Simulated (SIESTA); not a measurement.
Runs of SIESTA 5.4.2 on CSO. The structure is trigonal, space group R3m (No. 160). Conventional cell: a = 6.588 Å, b = 6.588 Å, c = 6.071 Å, α = 90.00°, β = 90.00°, γ = 120.00°. Around S (site symmetry 3m) lie 1 C at 1.56 Å. O (site symmetry 3m) has 1 C at 1.18 Å as nearest neighbours. C (site symmetry 3m) is surrounded by 1 O at 1.18 Å. The cell comes from a database or a generator and needn't be the stable form of this composition.

```csv
task,level,potentials or basis,gap on the mesh (eV),pressure (GPa),largest force (eV/Å)
band structure,LDA,"PseudoDojo 0.4 standard (LDA files), DZP (energy shift 0.003 Ry)",4.88,0.4,1.31
band structure,BLYP,"PseudoDojo 0.4 standard (PBE files), DZP (energy shift 0.003 Ry)",4.93,4.0,2.30
band structure,AM05,"PseudoDojo 0.4 standard (PBEsol files), DZP (energy shift 0.003 Ry)",(a),2.4,(c)
band structure,vdW-DF-cx,"PseudoDojo 0.4 standard (PBE files), DZP (energy shift 0.003 Ry)",4.96,2.5,(b)
band structure,PBEsol,"PseudoDojo 0.4 standard (PBEsol files), DZP (energy shift 0.003 Ry)",4.96,2.1,1.59
```

Alike in all rows: no spin polarisation; cell as given; k mesh 7 × 7 × 7; smearing fermi-dirac 0.05 eV; grid cutoff 800 Ry; energy shift 0.003 Ry.

**Question.** Estimate the missing entries.

**Answer.** (a) 4.98; (b) 1.92; (c) 1.50.

Caveats: the basis of atomic orbitals isn't converged, which shifts pressures, moduli and gaps; the potentials were made for another functional, which shifts forces and pressure (some runs); forces of over 1 eV/Å show positions far from the minimum, so gaps and moduli don't describe the material at rest (some runs).

Wall time of the runs with 3 atoms in the input: LDA band structure, 30 s; PBEsol band structure, 42 s; AM05 band structure, 65 s; BLYP band structure, 70 s; vdW-DF-cx band structure, 3.7 min. They ran on one thread of AMD EPYC 7R43 (Zen 3) or Intel Xeon at 2.5 GHz (Skylake/Cascade Lake). Launch command of the longest: `siesta < CSO.fdf > CSO.out 2>&1`. Each time covers all that its run computed. The hosts were shared with other jobs.
